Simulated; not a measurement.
## NbP: the effect of functional

NbP:

```
Nb P
1.0
    -1.69696    1.69696    5.81564
     1.69696   -1.69696    5.81564
     1.69696    1.69696   -5.81564
Nb P
2 2
Cartesian
  1.6970 0.0000 2.9064
  0.0000 0.0000 5.8143
  0.0000 1.6970 3.8703
  0.0000 0.0000 0.9625
```

The cell is a database's computed one.

The cell isn't the ideal one: volume scaled by 1.04.

Alike in all runs:

```yaml
Program: an electronic-structure code
Task: single point
Potentials_or_basis: all-electron LAPW, scalar-relativistic
Cutoff: 201 eV (chosen from the basis error)
Basis_error_allowed: 0.002 eV/atom
k_mesh: 11 × 11 × 11
Occupations: fermi-dirac, width 0.05 eV
Spin: no spin polarisation
```

```tsv
functional	pressure (GPa)
LDA	-15.5
PBEsol	?
r2SCAN	-8.5
```

Question: What does the run with functional PBEsol give?

Answer: Pressure -12.7 GPa.

Timing: 3 timed runs behind this (inputs of 4 atoms) took 56 to 80 s of wall time each, on 2 threads of Arm Neoverse V1 or Arm Neoverse V2. The hosts were shared, and the program was a development build.
